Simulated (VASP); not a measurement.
# TiNi: relaxation of cell and atoms with PBE

The system is TiNi.

```
Ti Ni
1.0
     2.94656    0.00000   -0.10703
     0.00000    4.02110    0.00000
    -0.82711    0.00000    4.69634
Ti Ni
2 2
Direct
  0.38848 0.75000 0.71635
  0.61152 0.25000 0.28365
  0.93665 0.25000 0.82880
  0.06335 0.75000 0.17120
```

- Program: VASP 6.6.1
- Task: relaxation of cell and atoms
- Functional: PBE
- Potentials or basis: VASP PAW PBE potentials, release 64 (Ti_sv, Ni)
- Cutoff: 520 eV
- k mesh: 12 × 9 × 8
- Occupations: gaussian, width 0.1 eV
- Spin: collinear spin, ferromagnetic start
- Starting moments: [1.0, 1.0, 1.0, 1.0] μB
- Further INCAR settings: ALGO = Normal; EDIFF = 1e-07; IBRION = 2; POTIM = 0.3; EDIFFG = -0.005; NSW = 60; ISIF = 3

```yaml
Relaxed_volume: 13.83 Å³/atom
Relaxed_cell: a = 2.949 Å, b = 4.022 Å, c = 4.769 Å, α = 90.00°, β = 102.11°, γ = 90.00°
Space_group_after_relaxing_to_0.05_Å: P2_1/m (No. 11)
Energy_gained_by_relaxing: 0.0 meV/atom
Ionic_steps: 6
Pressure_after_relaxing: 0.0 GPa
Largest_force_after_relaxing: 0.003 eV/Å
Band_gap_on_the_k_mesh: none (metal or under the smearing width)
Net_moment: 0.00 μB per cell
Valence_electrons_inside_the_program's_atomic_spheres: Ti 10.23; Ni 9.41
```

Forces in eV/Å, atoms in the order of the input:
```
Ti  -0.001  0.000  0.001
Ti   0.001  0.000 -0.001
Ni  -0.002  0.000 -0.003
Ni   0.002  0.000  0.003
```

Final structure:
```xyz
4
Lattice="2.9473 0.0000 -0.1081 0.0000 4.0219 0.0000 -0.8291 0.0000 4.6969" Properties=species:S:1:pos:R:3 pbc="T T T"
Ti    0.5511    3.0164    3.3225
Ti    1.5671    1.0055    1.2662
Ni    2.0734    1.0055    3.7908
Ni    0.0448    3.0164    0.7979
```

Levels at points of the mesh, in eV from the Fermi level:
Spin up:
```csv
k point,band 18,band 19,band 20,band 21,band 22,band 23,band 24,band 25,band 26,band 27
"(0.00, 0.00, 0.00)",-1.66,-1.60,-1.57,-0.46,0.23,0.44,0.52,1.60,1.77,1.90
"(0.50, 0.00, 0.00)",-1.95,-1.36,-1.24,-1.12,-0.60,-0.17,0.54,1.11,1.32,1.42
"(0.00, 0.00, 0.50)",-1.94,-1.78,-1.69,-0.64,0.14,0.22,0.69,0.70,1.51,2.00
"(0.50, 0.00, 0.50)",-1.73,-1.42,-1.15,-0.92,-0.50,-0.02,0.74,0.92,1.69,1.74
```
Spin down:
| k point | band 20 | band 21 | band 22 | band 23 | band 24 | band 25 |
| --- | --- | --- | --- | --- | --- | --- |
| (0.00, 0.00, 0.00) | -1.57 | -0.46 | 0.23 | 0.44 | 0.52 | 1.60 |
| (0.50, 0.00, 0.00) | -1.24 | -1.12 | -0.60 | -0.17 | 0.54 | 1.11 |
| (0.00, 0.00, 0.50) | -1.69 | -0.64 | 0.14 | 0.22 | 0.69 | 0.70 |
| (0.50, 0.00, 0.50) | -1.15 | -0.92 | -0.50 | -0.02 | 0.74 | 0.92 |

Wall time 15 min on 1 thread of Intel(R) Xeon(R) 6975P-C (Granite Rapids) (shared host), peak memory 0.63 GiB.
